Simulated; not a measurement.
# TiPd: the effect of functional

The system is TiPd.

```
Pd Ti
1.0
     2.86991    0.00000    0.00000
     0.00000    2.86991    0.00000
     0.00000    0.00000    3.94158
Pd Ti
1 1
Cartesian
  1.4350 1.4350 1.9708
  0.0000 0.0000 0.0000
```

The cell comes from a database or a generator and needn't be the stable form of this composition.

The cell isn't the ideal one: volume scaled by 1.06.

Alike in all runs:

```yaml
Program: an electronic-structure code
Task: single point
Potentials_or_basis: all-electron LAPW, scalar-relativistic
Basis_error_allowed: 0.001 eV/atom
k_mesh: 9 × 9 × 7
Occupations: fermi-dirac, width 0.05 eV
Spin: no spin polarisation
```

Q: One run gave: pressure -12.0 GPa. Which functional did it use?
A. LDA
B. PBEsol
C. r2SCAN

A: B.

| functional | cutoff | pressure (GPa) |
| --- | --- | --- |
| LDA | 242 eV (chosen from the basis error) | -16.6 |
| PBEsol | 243 eV (chosen from the basis error) | -12.0 |
| r2SCAN | 243 eV (chosen from the basis error) | -8.8 |

Runs at the PBE level aren't shown here.

Wall-clock times with 2 atoms in the input: LDA single point, 19 s; r2SCAN single point, 25 s; PBEsol single point, 30 s. They ran on one thread of Intel Xeon at 2.7 GHz. This isn't a like-for-like benchmark. The hosts were shared with other jobs. The program was a development build.
